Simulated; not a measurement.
Debugging a calculation of TiSi

The input below was meant for crystalline TiSi, with PBE, plane waves and PAW. Its settings were carried over from an input for a code that works in rydberg.

```yaml
crystal:
  lattice:
    - [1.816178, -2.117624, 0.0]
    - [1.816178, 2.117624, 0.0]
    - [0.0, 0.0, 3.803934]
  atoms:
    - { symbol: Ti, position: [0.5, 0.5, 0.0] }
    - { symbol: Si, position: [0.0, 0.0, 0.5] }
basis:
  ecutwfc: 25
kpoints:
  mp_grid: { grid: [16, 16, 12] }
hamiltonian:
  xc: pbe
scf:
  occupations: { method: gaussian, width: 0.1 }
output:
  forces: true
  stress: true
  eigenvalues: true
```

The program printed:

```text
Error: inconsistent input (basis.ecutwfc, kpoints): the smallest per-k basis holds n_pw = 5 plane waves (k-point 168, counted from 0 among those solved) but the deck needs at least 9 band(s) per channel, and no run solves more bands than the smallest per-k basis has plane waves; raise basis.ecutwfc until the smallest per-k basis, which caps the automatic band count, holds at least 9 plane waves
```

Problem. Name the fault and the cure.

Solution. The fault is a cutoff meant in rydberg typed as eV. A bare number is read in eV; 1 Ry is 13.606 eV. The cure is a cutoff in eV, here the recommended one.

The change to the input:

```diff
 basis:
-  ecutwfc: 25
+  ecutwfc: 420
```

Result of the mended run: a pressure of 0.03 GPa, no gap.